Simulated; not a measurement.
The system is EuZn2As2.

```
Eu As Zn
1.0
     4.20701    0.00000    0.00000
    -2.10350    3.64337    0.00000
     0.00000    0.00000    7.08760
Eu As Zn
1 2 2
Direct
  0.00000 0.00000 0.00000
  0.33333 0.66667 0.26695
  0.66667 0.33333 0.73305
  0.33333 0.66667 0.63249
  0.66667 0.33333 0.36751
```

The cell is a database's computed one.

Base run:

| Property | Result |
| --- | --- |
| Program | unnamed code |
| Functional | RPBE |
| Potentials or basis | built-in PAW |
| Cutoff | 420 eV (not typed: the program's choice for these potentials) |
| k mesh | 7 × 7 × 4 |
| Occupations | fermi-dirac, width 0.05 eV |
| Spin | collinear spin, ferromagnetic start |
| Starting moments | [7.0, 0.0, 0.0, 0.0, 0.0] μB |

Its results: band gap on the k mesh none (metal or under the smearing width); pressure 3.5 GPa; net moment 6.96 μB per cell; site moments Eu +6.77; As -0.03; Zn -0.00 μB; largest force 0.219 eV/Å.

Question: The run is repeated on the same cell with these changes: functional from RPBE to revPBE. What comes out?

Answer: Band gap on the k mesh none (metal or under the smearing width); pressure 2.8 GPa; net moment 6.96 μB per cell; site moments Eu +6.77; As -0.03; Zn -0.00 μB; largest force 0.208 eV/Å.

Caveats: spin-orbit coupling is left out, which moves the levels of the heavy elements; a cell with one magnetic atom can't hold antiferromagnetic order, which such compounds often take; without U or exact exchange the f levels are misplaced, which can close gaps and shift moments and volumes; the PAW data sets come from PBE, with cores solved anew for the run's functional, which leaves a small shift of forces and pressure.

Wall-clock times with 5 atoms in the input: revPBE band structure, 46 s; RPBE band structure, 47 s. They ran on 2 threads of Arm Neoverse V1. Launch command: `dft run input.yaml --threads 2 --pin off --max-ram 5632MiB --backend cpu --events-out ev --progress --plain --runs-dir out`. Each time covers all that its run computed. The hosts were shared, and the program was a development build.
